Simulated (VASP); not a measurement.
ThAs under changes of volume

One of the cells (27.156 Å³/atom); the others are scaled copies at fixed shape and fractional positions:

```
Th As
1.0
     0.00000    3.00578    3.00578
     3.00578    0.00000    3.00578
     3.00578    3.00578    0.00000
Th As
1 1
Direct
  0.00000 0.00000 0.00000
  0.50000 0.50000 0.50000
```

```yaml
Program: VASP 6.6.1
Functional: PBE
Potentials_or_basis: VASP PAW PBE potentials, release 64 (Th, As)
Cutoff: 520 eV
k_mesh: 8 × 8 × 8
Occupations: fermi-dirac, width 0.05 eV
Spin: no spin polarisation
```

```csv
volume (Å³/atom),energy over the lowest point (meV/atom),pressure (GPa)
25.559,?,?
26.091,14.85,4.5
27.156,0.00,0.1
27.689,2.82,-1.7
28.221,11.56,-3.5
```

**Question.** What does the run at 25.559 Å³/atom give?

**Answer.** Energy over the lowest point 34.08 meV/atom; pressure 7.1 GPa.

Worked out: A Birch-Murnaghan fit of order 2 (a polynomial in V^(-2/3)) to the other rows has its minimum at 27.19 Å³/atom with B0 = V·E''(V) = 100 GPa. It gives 33.89 meV/atom at 25.559 Å³/atom, against the run's 34.08, and -dE/dV = 7.0 GPa, against 7.1.

Energies are extrapolated to zero smearing.

Timing: 5 timed runs behind this (PBE equation of state; inputs of 2 atoms) needed 21 to 29 s of wall time each (median 28 s), on one MPI rank of Intel Xeon Platinum 8559C (Emerald Rapids). Launch command: `mpirun -np 1 vasp_std > vasp.out`. The hosts were shared, so the times are rough.
